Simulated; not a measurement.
# A series in volume scale on MgPd

Periodic Kohn-Sham DFT of a crystal at fixed atoms, scaled to volume_scale times the given cell; pressure positive in compression, energy less spherical unpolarised free atoms, largest_vzz the field gradient of largest size among the nuclei. The results are calculated, by an electronic-structure code.

The cell before it is scaled or strained (space group Pm-3m, No. 221):
```
MgPd
1.0
      3.1600     0.0000     0.0000
      0.0000     3.1600     0.0000
      0.0000     0.0000     3.1600
Mg Pd
1 1
Direct
  0.00000 0.00000 0.00000
  0.50000 0.50000 0.50000
```

Settings of every row: method all-electron PAW; functional PBEsol; relativity scalar; k mesh 12x12x12; filling fermi-dirac; smearing width 0.03 eV; nucleus gaussian.

Atom start moment: 0 on all atoms.

| row | volume scale | V (Å³/atom) | pressure (GPa) |
| --- | --- | --- | --- |
| 1 | 0.94 | 14.831 | 5.135 |
| 2 | 0.96 | 15.146 | 2.559 |
| 3 | 0.98 | 15.462 | 0.258 |
| 4 | 0.99 | 15.619 | -0.799 |
| 5 | 1 | 15.777 | -1.798 |
| 6 | 1.01 | 15.935 | -2.741 |
| 7 | 1.02 | 16.093 | ? |
| 8 | 1.04 | 16.408 | -5.269 |
| 9 | 1.06 | 16.724 | -6.725 |

Question: what pressure should row 7 give?

Worked fit of pressure. Take u = (V_r/V)^(2/3) − 1 with V_r = 15.698 Å³ an atom, which is twice the finite (Eulerian) strain; such expansions in the strain, on which the Birch-Murnaghan equation of state is built, carry the rest volume and the bulk modulus. The shown rows have u = 0.0386, 0.02415, 0.01015, 0.00337, -0.00334, -0.00994, -0.02906, -0.04133. Least squares give pressure = −1.3046 + 149.088 × u + 446.86 × u² + 320 × u³ GPa; a parabola predicts inner rows, each left out in turn, worse (root mean square 0.0054 against 0.0031 GPa). The rows lie off it by 0.001, -0.002, 0.003, -0.002, 0.000, 0.002, -0.001, 0.001. The pressure vanishes at u = 0.0085, or V = 15.5 Å³ an atom, and there the bulk modulus at fixed shape and fractions is B = −V dP/dV = (2/3)(1 + u) dP/du = 105 GPa. The withheld row has u = -0.01643, so the fit gives −1.3046 + 149.088 × (-0.01643) + 446.86 × (-0.01643)² + 320 × (-0.01643)³ = -3.635 GPa.

The calculation gave -3.633 GPa. The fit lies 0.002 GPa (0.017 % of the column's range) below it; its largest miss of a shown row is 0.003 GPa.

Run times: 9 timed runs behind this (inputs of 2 atoms) needed 5 to 8.4 s of wall time each (median 5.1 s), on one thread of Arm Neoverse V2. Launch command: `dft run input.yaml --threads 1 --pin off --max-ram 3072MiB --backend cpu --events-out ev --progress --plain --runs-dir out`. The hosts were shared, so the times are rough. The program was a development build.
